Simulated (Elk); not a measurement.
The system is SrCl2.

```
Sr Cl
1.0
     0.00000    3.48835    3.48835
     3.48835    0.00000    3.48835
     3.48835    3.48835    0.00000
Sr Cl
1 2
Direct
  0.00000 0.00000 0.00000
  0.75000 0.75000 0.75000
  0.25000 0.25000 0.25000
```

Base run:

```yaml
Program: Elk 11.2.3 (patched build)
Functional: LDA
Potentials_or_basis: APW+lo
rgkmax: 8
k_mesh: 7 × 7 × 7
Occupations: fermi-dirac, width 0.05 eV
Spin: no spin polarisation
```

Its results: band gap on the k mesh 4.92 eV, indirect (least direct gap 5.23 eV).

Question: The run is repeated on the same cell with these changes: functional from LDA to PBEsol. What comes out?

Answer: Band gap on the k mesh 5.19 eV, indirect (least direct gap 5.50 eV).

A k mesh can miss the band edges.

Not every run made on this cell is shown here.

Wall-clock times with 3 atoms in the input: LDA band structure, 12 s; PBEsol band structure, 12 s. They ran on 4 threads of Arm Neoverse V2. Launch command: `OMP_NUM_THREADS=4 elk`. This isn't a like-for-like benchmark. The hosts were shared with other jobs.
